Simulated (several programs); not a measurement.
K2Te (Fm-3m) from semi-empirical methods to plane-wave DFT

K2Te (started from an entry of an open crystallographic database), relaxed with r2SCAN in the unnamed code, was computed with several methods. Space group Fm-3m (No. 225), cubic; conventional cell a = 8.182 Å, 45.64 Å³ an atom. Around K lie 4 Te at 3.54 Å; around Te lie 8 K at 3.54 Å. Calculated for a static, non-magnetic cell.

```yaml
crystal:
  lattice:
    - [0.00000, 4.09087, 4.09087]
    - [4.09087, 0.00000, 4.09087]
    - [4.09087, 4.09087, 0.00000]
  atoms:
    - { symbol: K, position: [0.25000, 0.25000, 0.25000] }
    - { symbol: K, position: [0.75000, 0.75000, 0.75000] }
    - { symbol: Te, position: [0.00000, 0.00000, 0.00000] }
```

Gaps and times are for a single point on this cell; volume and bulk modulus come from each method's own relaxation or energy curve at fixed shape. Times are rough, from shared hosts (Arm Neoverse V2; Intel Xeon Platinum 8488C; NVIDIA H100 80GB HBM3), and each method has its own mesh and cell size. A dagger marks a closed or tiny gap in a crystal that DFT finds insulating: a failure of the method or a wrong SCF state. PM6 (MOPAC), PM7 (MOPAC), GFN1-xTB (tblite), GFN2-xTB (tblite) treat a cluster of cells at its zone centre, which samples few k points: where these miss a band edge, the gap comes out too large for that reason alone. Gaps from k meshes are read at a limited set of points (mesh, symmetry points, PBE's band edges), so each method's own least gap may be somewhat smaller. xTB and the PM methods were fitted mostly to molecules, and can miss a solid's gap by electronvolts. Minimal bases can be far off for gaps. Times of the plane-wave ladder aren't listed, since it ran on unlike processors and cards. GLLB-SC's gap includes the derivative discontinuity. G0W0 is at finite bands, cutoff and mesh. d marks a direct gap, i an indirect one (no mark: not told apart), a dash a value that wasn't computed or didn't pass its checks.

```csv
method,kind,gap (eV),own volume (Å³/atom),bulk modulus (GPa),atoms computed,processor time
PBEsol,semilocal,–,44.04,–,3,–
PM7 (MOPAC),semi-empirical,7.51,–,–,cluster,–
PM6 (MOPAC),semi-empirical,6.35,–,–,cluster,–
GFN1-xTB (tblite),tight binding,0.00†,–,–,cluster,–
light PBE (260 eV and a coarse mesh),light plane-wave,2.15 i,–,–,3,0.9 s
GFN2-xTB (tblite),tight binding,0.00†,–,–,cluster,–
LDA,semilocal,1.94 i,41.57,–,3,–
PBE,semilocal,2.18 i,46.45,13,3,–
r2SCAN,semilocal,2.59 i,45.64,14,3,–
PBE/SZV (CP2K),small basis,0.98 d,48.34,14,3,–
PBE+SOC,semilocal,1.97 i,–,–,3,–
PBE/single zeta (GPAW),small basis,1.66 d,–,–,3,–
PBE/DZVP (CP2K),small basis,2.14 i,47.26,13,3,–
G0W0@r2SCAN (260 eV screening cutoff),many-body,3.88,–,–,3,–
GLLB-SC (GPAW),model potential,5.30,–,–,3,–
G0W0@PBE0 (180 eV screening cutoff),many-body,4.31,–,–,3,–
G0W0@HSE06 (180 eV screening cutoff),many-body,4.06,–,–,3,–
LC-ωPBE,hybrid,7.39 i,–,–,3,–
PBE0,hybrid,3.60 i,–,–,3,–
HSE06,hybrid,2.94 i,45.73,–,3,–
Hartree-Fock,exact exchange,7.99 i,–,–,3,–
DDH-PBE0,hybrid,3.82 i,–,–,3,–
HSE06+SOC,hybrid,2.71 i,–,–,3,–
G0W0@PBE (220 eV screening cutoff),many-body,3.62,–,–,3,–
```

Against HSE06 (2.94 eV) and with closed or daggered gaps left aside, the nearest gap at the points sampled is that of HSE06+SOC (-0.23 eV) and the farthest that of Hartree-Fock (+5.05 eV). HSE06 is only a yardstick of convenience, and nearness to it can be luck.

Volumes against r2SCAN's: PBEsol -3.5 %, LDA -8.9 %, PBE +1.8 %, PBE/SZV (CP2K) +5.9 %, PBE/DZVP (CP2K) +3.5 %, HSE06 +0.2 %.

Only the rows marked +SOC include spin-orbit coupling.
